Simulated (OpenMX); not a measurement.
Crystal: NbB2.

```
Nb B
1.0
     3.08600    0.00000    0.00000
    -1.54300    2.67255    0.00000
     0.00000    0.00000    3.30600
Nb B
1 2
Direct
  0.00000 0.00000 0.00000
  0.66667 0.33333 0.50000
  0.33333 0.66667 0.50000
```

* Program: OpenMX 3.8.5
* Task: single point
* Functional: PBE
* Potentials or basis: OpenMX 2013 PBE set, Nb7.0-s3p2d2, B7.0-s2p2d1, grid cutoff 400 Ry
* k mesh: 11 × 11 × 9
* Occupations: fermi-dirac, width 0.05 eV
* Spin: no spin polarisation

On this cell: pressure 8.9 GPa; largest force 0.008 eV/Å; band gap on the k mesh none (metal or under the smearing width).

The same run follows on a disturbed copy (atoms moved at random, drawn with an rms of 0.05 Å):

```xyz
3
Lattice="3.0860 0.0000 0.0000 -1.5430 2.6726 0.0000 0.0000 0.0000 3.3060" Properties=species:S:1:pos:R:3 pbc="T T T"
Nb    0.0032   -0.0156    0.0345
B     1.5285    0.8822    1.6358
B     0.0390    1.7519    1.7127
```

**Question.** What changes?

**Answer.** The energy (extrapolated to zero smearing) moves by +15.1 meV/atom; pressure 9.4 GPa; largest force 0.995 eV/Å; band gap on the k mesh none (metal or under the smearing width).

Forces on the atoms (eV/Å):
```
Nb   0.108 -0.041 -0.217
B    0.726 -0.314  0.604
B   -0.832  0.354 -0.383
```

Caveats: the basis of atomic orbitals isn't converged, which shifts pressures, moduli and gaps.

Two timed runs behind this (PBE single point; inputs of 3 atoms) took 3.2 min of wall time each, on one thread of Arm Neoverse V2. Launch command: `openmx NbB2.dat -nt 1 > NbB2.std`. The hosts were shared, so the times are rough.
